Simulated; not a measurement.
# SnSe: single points about a listed cell

Aim: see how energy, forces, stress and gap of SnSe answer to further strains and shifts, swapped elements, distortions that keep the symmetry. Nothing is relaxed unless a step says so.

The COD cell was measured well above room temperature, so it is larger than a cold one.

Computed with an electronic-structure code (DFT PBEsol, scalar-relativistic, plane waves, PAW, unless a step's input says otherwise).

1 further run of the same task is left out (set aside as unsound or not needed).

## 1. Starting point

The structure is orthorhombic, space group Cmcm (No. 63). Conventional cell: a = 4.310 Å, b = 11.705 Å, c = 4.318 Å, α = 90.00°, β = 90.00°, γ = 90.00°. Around Sn (site symmetry m2m) lie 5 Se at 2.76 to 3.06 Å. Around Se (site symmetry m2m) lie 5 Sn at 2.76 to 3.06 Å.

Coordinates:

```
Sn Se
1.0
     2.15500   -5.85250    0.00000
     2.15500    5.85250    0.00000
     0.00000    0.00000    4.31800
Sn Se
2 2
Direct
  0.88000 0.12000 0.25000
  0.12000 0.88000 0.75000
  0.64400 0.35600 0.25000
  0.35600 0.64400 0.75000
```

The structure comes from the Crystallography Open Database.

## 2. Reference: the cell as listed

Contents of input.yaml:

```yaml
crystal:
  lattice:
    - [2.155, -5.8525, 0.0]
    - [2.155, 5.8525, 0.0]
    - [0.0, 0.0, 4.318]
  atoms:
    - { symbol: Sn, position: [0.88, 0.12, 0.25] }
    - { symbol: Sn, position: [0.12, 0.88, 0.75] }
    - { symbol: Se, position: [0.644, 0.356, 0.25] }
    - { symbol: Se, position: [0.356, 0.644, 0.75] }
basis:
  ecutwfc: 420
kpoints:
  mp_grid: { grid: [8, 8, 6] }
hamiltonian:
  xc: pbesol
scf:
  occupations: { method: gaussian, width: 0.02 }
output:
  forces: true
  stress: true
  eigenvalues: true
  populations: true
```

The program printed (excerpt; [...] marks lines left out):

```text
Warning: RAYON_NUM_THREADS=1 ignored (pool sized by the plan → 1); use --threads N
[...]
Pseudopotentials: kind: paw
Pseudopotential: Sn, paw, valence charge 14, recommended cutoff 420 eV (normal), Sn.paw
Pseudopotential: Se, paw, valence charge 16, recommended cutoff 420 eV (normal), Se.paw
Functional definition: PBEsol
[...]
Crystal: 4 atoms, lattice volume = 108.918 Å³
Basis set: ecut = 420 eV, 2131 PW (Γ), exchange–correlation on 90×90×60 points (8 copies of the dense FFT grid, shifted against one another)
Bands: 36, of which v1, the nominal top of the filled ones, is band 30 counted from 1 (29 counted from 0)
Symmetry: 8 space group operations
Space group: Cmcm (ITA 63), of the structure as read, at distance tolerance 4.8e-5 Å
k-points: 84 of 384
[...]
SCF iter   1: F=—  HF=-22749.619098 eV  |F-HF|=—  |Δ(HF+E_count)|=         —  Δρ=2.68e-3  dr2=1.17e-2  ethr=1.77e-3  ⟨swp⟩=7.4  Hψ=12648  notcnv=0
[...]
SCF iter   6: F=-22749.613359 eV  HF=-22749.613359 eV  |F-HF|=3.35e-8  |Δ(HF+E_count)|=   4.19e-7  Δρ=8.58e-6  dr2=7.42e-8  ethr=1.67e-10  ⟨swp⟩=9.1  Hψ=14632  notcnv=0
[...]
SCF converged after 6 iterations
Free energy (F): -22749.613359 eV
[...]
E sigma→0 (E₀):  -22749.613359 eV
Fermi energy:    8.727695 eV
[...]
--- Forces (eV/Å), atoms counted from 1 ---
  atom   1  Sn     0.00000000     0.33792752     0.00000000
  atom   2  Sn     0.00000000    -0.33792752    -0.00000000
  atom   3  Se     0.00000000    -0.11134870    -0.00000000
  atom   4  Se     0.00000000     0.11134870     0.00000000
[...]
--- Stress (GPa, compression-positive) ---
       -3.675379       0.000000       0.000000
        0.000000      -2.698794      -0.000000
        0.000000      -0.000000      -3.643859
  P = ⅓ Tr σ = -3.3393 GPa (-33.393 kbar)
--- Band table (eV; the first three rows and the last of 84) ---
[...]
--- Löwdin populations: 4 sites ---
  site symbol       q [e]
     0     Sn     13.6299
     1     Sn     13.6299
     2     Se     16.3047
     3     Se     16.3047
  spilling = 0.002180 (of n_electrons = 60.000000)
```

Run time: 29 s. Hardware: 1 thread of an Arm CPU, shared host; peak memory 0.51 GiB.

Per atom:

```csv
atom,Löwdin electrons
Sn1,13.63
Sn2,13.63
Se3,16.30
Se4,16.30
```

## 3. One element swapped, cell strained: Sn → Pb, first probe

Against the listed cell: Pb takes all sites of Sn, and lengths are scaled by 1.016 as a first guess of the size; strain xx, yy, zz, yz, xz, xy = +5.5, +3.1, +1.9, +0.0, +0.0, +0.0 %; atoms moved by 0.15 Å root mean square, at most 0.20 Å.

Contents of input.yaml:

```yaml
crystal:
  lattice:
    - [2.3105243697, -6.1304665438, 0.0]
    - [2.3105243697, 6.1304665438, 0.0]
    - [0.0, 0.0, 4.4728859598]
  atoms:
    - { symbol: Pb, position: [0.8625235896, 0.1374764104, 0.25] }
    - { symbol: Pb, position: [0.1374764104, 0.8625235896, 0.75] }
    - { symbol: Se, position: [0.6487984781, 0.3512015219, 0.25] }
    - { symbol: Se, position: [0.3512015219, 0.6487984781, 0.75] }
basis:
  ecutwfc: 420
kpoints:
  mp_grid: { grid: [4, 4, 4] }
hamiltonian:
  xc: pbesol
scf:
  occupations: { method: gaussian, width: 0.1 }
output:
  forces: true
  stress: true
  eigenvalues: true
```

The program printed (excerpt; [...] marks lines left out):

```text
[...]
SCF converged after 7 iterations
Free energy (F): -34359.857773 eV
[...]
E sigma→0 (E₀):  -34359.857773 eV
Fermi energy:    7.511060 eV
[...]
--- Forces (eV/Å), atoms counted from 1 ---
  atom   1  Pb     0.00000000    -0.84905462     0.00000000
  atom   2  Pb     0.00000000     0.84905462     0.00000000
  atom   3  Se     0.00000000     1.02509817     0.00000000
  atom   4  Se     0.00000000    -1.02509817     0.00000000
[...]
--- Stress (GPa, compression-positive) ---
       -5.372423       0.000000       0.000000
        0.000000       4.742866       0.000000
        0.000000       0.000000      -3.963465
  P = ⅓ Tr σ = -1.5310 GPa (-15.310 kbar)
--- Band table (eV; the first three rows and the last of 21) ---
[...]
```

It took 8.3 s on 1 thread of an Arm CPU, shared host; peak memory 0.4 GiB.

## 4. Substitution of an element, cell strained: Sn → Pb

input.yaml, as its differences from that of step 3:

```diff
@@ -13,3 +13,3 @@
 kpoints:
-  mp_grid: { grid: [4, 4, 4] }
+  mp_grid: { grid: [6, 6, 6] }
 hamiltonian:
@@ -17,3 +17,3 @@
 scf:
-  occupations: { method: gaussian, width: 0.1 }
+  occupations: { method: gaussian, width: 0.02 }
 output:
@@ -22 +22,2 @@
   eigenvalues: true
+  populations: true
```

The program printed (excerpt; [...] marks lines left out):

```text
Warning: RAYON_NUM_THREADS=1 ignored (pool sized by the plan → 1); use --threads N
[...]
[... 1 set-up line as earlier in the session ...]
Pseudopotential: Pb, paw, valence charge 14, recommended cutoff 420 eV (normal), Pb.paw
[... 2 set-up lines as earlier in the session ...]
[...]
Crystal: 4 atoms, lattice volume = 126.713 Å³
Basis set: ecut = 420 eV, 2469 PW (Γ), exchange–correlation on 90×90×60 points (8 copies of the dense FFT grid, shifted against one another)
Bands: 36, of which v1, the nominal top of the filled ones, is band 30 counted from 1 (29 counted from 0)
[... 1 set-up line as earlier in the session ...]
Space group: Cmcm (ITA 63), of the structure as read, at distance tolerance 5.0e-5 Å
k-points: 52 of 216
[...]
SCF iter   1: F=—  HF=-34359.843662 eV  |F-HF|=—  |Δ(HF+E_count)|=         —  Δρ=2.63e-3  dr2=1.64e-2  ethr=1.77e-3  ⟨swp⟩=7.9  Hψ=8011  notcnv=0
[...]
SCF iter   7: F=-34359.836842 eV  HF=-34359.836842 eV  |F-HF|=5.41e-9  |Δ(HF+E_count)|=   8.78e-8  Δρ=2.61e-6  dr2=8.49e-9  ethr=1.67e-10  ⟨swp⟩=4.0  Hψ=5817  notcnv=0
[...]
SCF converged after 7 iterations
Free energy (F): -34359.836842 eV
[...]
E sigma→0 (E₀):  -34359.836842 eV
Fermi energy:    7.354963 eV
[...]
--- Forces (eV/Å), atoms counted from 1 ---
  atom   1  Pb     0.00000000    -0.86524185     0.00000000
  atom   2  Pb     0.00000000     0.86524185     0.00000000
  atom   3  Se     0.00000000     1.04932164     0.00000000
  atom   4  Se     0.00000000    -1.04932164     0.00000000
[...]
--- Stress (GPa, compression-positive) ---
       -5.280553       0.000000       0.000000
        0.000000       4.853780       0.000000
        0.000000       0.000000      -3.888867
  P = ⅓ Tr σ = -1.4385 GPa (-14.385 kbar)
--- Band table (eV; the first three rows and the last of 52) ---
[...]
--- Löwdin populations: 4 sites ---
  site symbol       q [e]
     0     Pb     13.5648
     1     Pb     13.5648
     2     Se     16.3706
     3     Se     16.3706
  spilling = 0.002154 (of n_electrons = 60.000000)
```

It took 22 s on 1 thread of an Arm CPU, shared host; peak memory 0.46 GiB.

Site by site:

```csv
atom,Löwdin electrons
Pb1,13.56
Pb2,13.56
Se3,16.37
Se4,16.37
```

## 5. One element swapped, cell strained: Se → Te, first probe

What differs from the listed cell: Te takes all sites of Se, and lengths are scaled by 1.042 as a first guess of the size; strain xx, yy, zz, yz, xz, xy = +3.7, +2.9, -2.7, +0.0, +0.0, +0.0 %; atoms moved by 0.03 Å root mean square, at most 0.03 Å.

Contents of input.yaml:

```yaml
crystal:
  lattice:
    - [2.3276963749, -6.2704158623, 0.0]
    - [2.3276963749, 6.2704158623, 0.0]
    - [0.0, 0.0, 4.3753036612]
  atoms:
    - { symbol: Sn, position: [0.8827527143, 0.1172472857, 0.25] }
    - { symbol: Sn, position: [0.1172472857, 0.8827527143, 0.75] }
    - { symbol: Te, position: [0.6416419126, 0.3583580874, 0.25] }
    - { symbol: Te, position: [0.3583580874, 0.6416419126, 0.75] }
basis:
  ecutwfc: 420
kpoints:
  mp_grid: { grid: [4, 4, 4] }
hamiltonian:
  xc: pbesol
scf:
  occupations: { method: gaussian, width: 0.1 }
output:
  forces: true
  stress: true
  eigenvalues: true
```

The program printed (excerpt; [...] marks lines left out):

```text
Warning: RAYON_NUM_THREADS=1 ignored (pool sized by the plan → 1); use --threads N
[...]
[... 2 set-up lines as earlier in the session ...]
Pseudopotential: Te, paw, valence charge 16, recommended cutoff 420 eV (normal), Te.paw
[... 1 set-up line as earlier in the session ...]
[...]
Crystal: 4 atoms, lattice volume = 127.721 Å³
Basis set: ecut = 420 eV, 2529 PW (Γ), exchange–correlation on 90×90×60 points (8 copies of the dense FFT grid, shifted against one another)
Bands: 36, of which v1, the nominal top of the filled ones, is band 30 counted from 1 (29 counted from 0)
[... 2 set-up lines as earlier in the session ...]
k-points: 21 of 64
[...]
SCF iter   1: F=—  HF=-25703.499992 eV  |F-HF|=—  |Δ(HF+E_count)|=         —  Δρ=2.29e-3  dr2=8.28e-3  ethr=1.77e-3  ⟨swp⟩=7.6  Hψ=3228  notcnv=0
[...]
SCF iter   7: F=-25703.493685 eV  HF=-25703.493685 eV  |F-HF|=2.92e-8  |Δ(HF+E_count)|=   2.10e-7  Δρ=5.16e-6  dr2=2.97e-8  ethr=1.67e-10  ⟨swp⟩=8.3  Hψ=3731  notcnv=0
[...]
SCF converged after 7 iterations
Free energy (F): -25703.493685 eV
[...]
E sigma→0 (E₀):  -25703.492326 eV
Entropy (-TS):   -0.002717 eV (-0.679 meV/atom)
Fermi energy:    8.568038 eV
[...]
--- Forces (eV/Å), atoms counted from 1 ---
  atom   1  Sn     0.00000000     0.27781191     0.00000000
  atom   2  Sn     0.00000000    -0.27781191    -0.00000000
  atom   3  Te     0.00000000    -0.19968866    -0.00000000
  atom   4  Te     0.00000000     0.19968866     0.00000000
[...]
--- Stress (GPa, compression-positive) ---
       -3.194460      -0.000000       0.000000
       -0.000000      -3.724180      -0.000000
        0.000000      -0.000000      -1.192681
  P = ⅓ Tr σ = -2.7038 GPa (-27.038 kbar)
--- Band table (eV; the first three rows and the last of 21) ---
[...]
```

Run time: 8.2 s. Hardware: 1 thread of an Arm CPU, shared host; peak memory 0.4 GiB.

## 6. One element swapped, cell strained: Se → Te

input.yaml, as its differences from that of step 5:

```diff
@@ -13,3 +13,3 @@
 kpoints:
-  mp_grid: { grid: [4, 4, 4] }
+  mp_grid: { grid: [10, 10, 10] }
 hamiltonian:
```

The program printed (excerpt; [...] marks lines left out):

```text
Warning: RAYON_NUM_THREADS=1 ignored (pool sized by the plan → 1); use --threads N
[...]
[... 4 set-up lines as earlier in the session ...]
[...]
Crystal: 4 atoms, lattice volume = 127.721 Å³
Basis set: ecut = 420 eV, 2529 PW (Γ), exchange–correlation on 90×90×60 points (8 copies of the dense FFT grid, shifted against one another)
Bands: 36, of which v1, the nominal top of the filled ones, is band 30 counted from 1 (29 counted from 0)
[... 2 set-up lines as earlier in the session ...]
k-points: 186 of 1000
[...]
SCF iter   1: F=—  HF=-25703.472873 eV  |F-HF|=—  |Δ(HF+E_count)|=         —  Δρ=2.13e-3  dr2=6.14e-3  ethr=1.77e-3  ⟨swp⟩=7.8  Hψ=29066  notcnv=0
[...]
SCF iter   8: F=-25703.467081 eV  HF=-25703.467081 eV  |F-HF|=1.13e-8  |Δ(HF+E_count)|=   6.57e-8  Δρ=2.33e-6  dr2=1.57e-8  ethr=1.67e-10  ⟨swp⟩=9.7  Hψ=30461  notcnv=0
[...]
SCF converged after 8 iterations
Free energy (F): -25703.467081 eV
[...]
E sigma→0 (E₀):  -25703.466278 eV
Entropy (-TS):   -0.001605 eV (-0.401 meV/atom)
Fermi energy:    8.633251 eV
[...]
--- Forces (eV/Å), atoms counted from 1 ---
  atom   1  Sn     0.00000000     0.29851004     0.00000000
  atom   2  Sn     0.00000000    -0.29851004    -0.00000000
  atom   3  Te     0.00000000    -0.17847442    -0.00000000
  atom   4  Te     0.00000000     0.17847442     0.00000000
[...]
--- Stress (GPa, compression-positive) ---
       -3.088005       0.000000       0.000000
        0.000000      -3.686046      -0.000000
        0.000000      -0.000000      -1.176550
  P = ⅓ Tr σ = -2.6502 GPa (-26.502 kbar)
--- Band table (eV; the first three rows and the last of 186) ---
[...]
```

Wall time 65 s (1 thread of an Arm CPU, shared host); peak memory 0.79 GiB.

## 7. A change within the space group

The change: strain xx, yy, zz, yz, xz, xy = -3.5, +7.2, -0.2, +0.0, +0.0, +0.0 %; atoms moved by 0.06 Å root mean square, at most 0.08 Å.

Contents of input.yaml:

```yaml
crystal:
  lattice:
    - [2.0802646, -6.271480475, 0.0]
    - [2.0802646, 6.271480475, 0.0]
    - [0.0, 0.0, 4.30880266]
  atoms:
    - { symbol: Sn, position: [0.8814373237, 0.1185626763, 0.25] }
    - { symbol: Sn, position: [0.1185626763, 0.8814373237, 0.75] }
    - { symbol: Se, position: [0.6368946393, 0.3631053607, 0.25] }
    - { symbol: Se, position: [0.3631053607, 0.6368946393, 0.75] }
basis:
  ecutwfc: 420
kpoints:
  mp_grid: { grid: [8, 8, 6] }
hamiltonian:
  xc: pbesol
scf:
  occupations: { method: gaussian, width: 0.05 }
output:
  forces: true
  stress: true
  eigenvalues: true
```

The program printed (excerpt; [...] marks lines left out):

```text
Warning: RAYON_NUM_THREADS=1 ignored (pool sized by the plan → 1); use --threads N
[...]
[... 4 set-up lines as earlier in the session ...]
[...]
Crystal: 4 atoms, lattice volume = 112.428 Å³
Basis set: ecut = 420 eV, 2169 PW (Γ), exchange–correlation on 90×90×60 points (8 copies of the dense FFT grid, shifted against one another)
Bands: 36, of which v1, the nominal top of the filled ones, is band 30 counted from 1 (29 counted from 0)
[... 2 set-up lines as earlier in the session ...]
k-points: 84 of 384
[...]
SCF iter   1: F=—  HF=-22749.338131 eV  |F-HF|=—  |Δ(HF+E_count)|=         —  Δρ=2.69e-3  dr2=1.10e-2  ethr=1.77e-3  ⟨swp⟩=7.0  Hψ=12322  notcnv=0
[...]
SCF iter   7: F=-22749.332436 eV  HF=-22749.332436 eV  |F-HF|=1.10e-9  |Δ(HF+E_count)|=   4.79e-8  Δρ=2.53e-6  dr2=6.54e-9  ethr=1.67e-10  ⟨swp⟩=5.3  Hψ=11435  notcnv=0
[...]
SCF converged after 7 iterations
Free energy (F): -22749.332436 eV
[...]
E sigma→0 (E₀):  -22749.332352 eV
Entropy (-TS):   -0.000168 eV (-0.042 meV/atom)
Fermi energy:    8.288375 eV
[...]
--- Forces (eV/Å), atoms counted from 1 ---
  atom   1  Sn     0.00000000     0.59269169     0.00000000
  atom   2  Sn     0.00000000    -0.59269169     0.00000000
  atom   3  Se     0.00000000    -0.51216302     0.00000000
  atom   4  Se     0.00000000     0.51216302     0.00000000
[...]
--- Stress (GPa, compression-positive) ---
       -2.530160       0.000000       0.000000
        0.000000      -7.491117       0.000000
        0.000000       0.000000      -3.463080
  P = ⅓ Tr σ = -4.4948 GPa (-44.948 kbar)
--- Band table (eV; the first three rows and the last of 84) ---
[...]
```

Run time: 27 s. Hardware: 1 thread of an Arm CPU, shared host; peak memory 0.53 GiB.

## 8. A distortion that keeps the symmetry

The change: strain xx, yy, zz, yz, xz, xy = +0.6, +3.6, +0.5, +0.0, +0.0, +0.0 %; atoms moved by 0.10 Å root mean square, at most 0.12 Å.

Contents of input.yaml:

```yaml
crystal:
  lattice:
    - [2.16842565, -6.06026375, 0.0]
    - [2.16842565, 6.06026375, 0.0]
    - [0.0, 0.0, 4.33859686]
  atoms:
    - { symbol: Sn, position: [0.8736379087, 0.1263620913, 0.25] }
    - { symbol: Sn, position: [0.1263620913, 0.8736379087, 0.75] }
    - { symbol: Se, position: [0.6337285975, 0.3662714025, 0.25] }
    - { symbol: Se, position: [0.3662714025, 0.6337285975, 0.75] }
basis:
  ecutwfc: 420
kpoints:
  mp_grid: { grid: [8, 8, 6] }
hamiltonian:
  xc: pbesol
scf:
  occupations: { method: gaussian, width: 0.05 }
output:
  forces: true
  stress: true
  eigenvalues: true
  populations: true
```

The program printed (excerpt; [...] marks lines left out):

```text
Warning: RAYON_NUM_THREADS=1 ignored (pool sized by the plan → 1); use --threads N
[...]
[... 4 set-up lines as earlier in the session ...]
[...]
Crystal: 4 atoms, lattice volume = 114.029 Å³
Basis set: ecut = 420 eV, 2213 PW (Γ), exchange–correlation on 90×90×60 points (8 copies of the dense FFT grid, shifted against one another)
Bands: 36, of which v1, the nominal top of the filled ones, is band 30 counted from 1 (29 counted from 0)
[... 2 set-up lines as earlier in the session ...]
k-points: 84 of 384
[...]
SCF iter   1: F=—  HF=-22749.453682 eV  |F-HF|=—  |Δ(HF+E_count)|=         —  Δρ=2.54e-3  dr2=1.07e-2  ethr=1.77e-3  ⟨swp⟩=7.2  Hψ=12369  notcnv=0
[...]
SCF iter   6: F=-22749.447997 eV  HF=-22749.447997 eV  |F-HF|=8.25e-8  |Δ(HF+E_count)|=   3.62e-7  Δρ=7.42e-6  dr2=5.42e-8  ethr=1.67e-10  ⟨swp⟩=9.1  Hψ=14026  notcnv=0
[...]
SCF converged after 6 iterations
Free energy (F): -22749.447997 eV
[...]
E sigma→0 (E₀):  -22749.447997 eV
Fermi energy:    8.150882 eV
[...]
--- Forces (eV/Å), atoms counted from 1 ---
  atom   1  Sn     0.00000000     0.53255984     0.00000000
  atom   2  Sn    -0.00000000    -0.53255984     0.00000000
  atom   3  Se     0.00000000    -0.57012162     0.00000000
  atom   4  Se    -0.00000000     0.57012162     0.00000000
[...]
--- Stress (GPa, compression-positive) ---
       -4.730522      -0.000000       0.000000
       -0.000000      -6.323986      -0.000000
        0.000000      -0.000000      -4.154768
  P = ⅓ Tr σ = -5.0698 GPa (-50.698 kbar)
--- Band table (eV; the first three rows and the last of 84) ---
[...]
--- Löwdin populations: 4 sites ---
  site symbol       q [e]
     0     Sn     13.6241
     1     Sn     13.6241
     2     Se     16.3156
     3     Se     16.3156
  spilling = 0.002012 (of n_electrons = 60.000000)
```

It took 29 s on 1 thread of an Arm CPU, shared host; peak memory 0.52 GiB.

By site:

```csv
atom,Löwdin electrons
Sn1,13.62
Sn2,13.62
Se3,16.32
Se4,16.32
```

## 9. All points side by side

```
step                                                case  energy (meV/atom)  pressure (GPa)  largest force (eV/Å)  gap on the mesh (eV)
                                             listed cell                  0            -3.3                  0.34                  0.28
   4  substitution of an element, cell strained: Sn → Pb                n/a            -1.4                  1.05                  1.19
   6         one element swapped, cell strained: Se → Te                n/a            -2.7                  0.30                  0.00
   7                     a change within the space group              +70.3            -4.5                  0.59                  0.00
   8                a distortion that keeps the symmetry              +41.3            -5.1                  0.57                  0.41
```

Energies are counted from the listed cell, with the smearing taken to zero. Other atoms or functionals have another zero of energy (n/a). A gap of 0.00 means none on the mesh at this level.

What this shows: At the listed geometry the pressure is -3.3 GPa and the largest force 0.34 eV/Å: not this functional's equilibrium. No comparable point lies below the listed cell. The costliest is step 7, at 70 meV/atom. Among the distorted cells of the listed formula and level the largest force, 0.59 eV/Å, comes in step 7, shared by 2 atoms. Among the distorted cells of the listed formula and level the gap runs from none (metal) to 0.41 eV. Spin-orbit coupling is left out, which matters for the bands of Pb, Te.

The gaps are Kohn-Sham values of a semilocal functional, not quasiparticle or optical gaps. Such gaps usually fall short of the measured ones; spin-orbit coupling, left out here, narrows gaps with Pb, Te, so the two errors partly cancel.
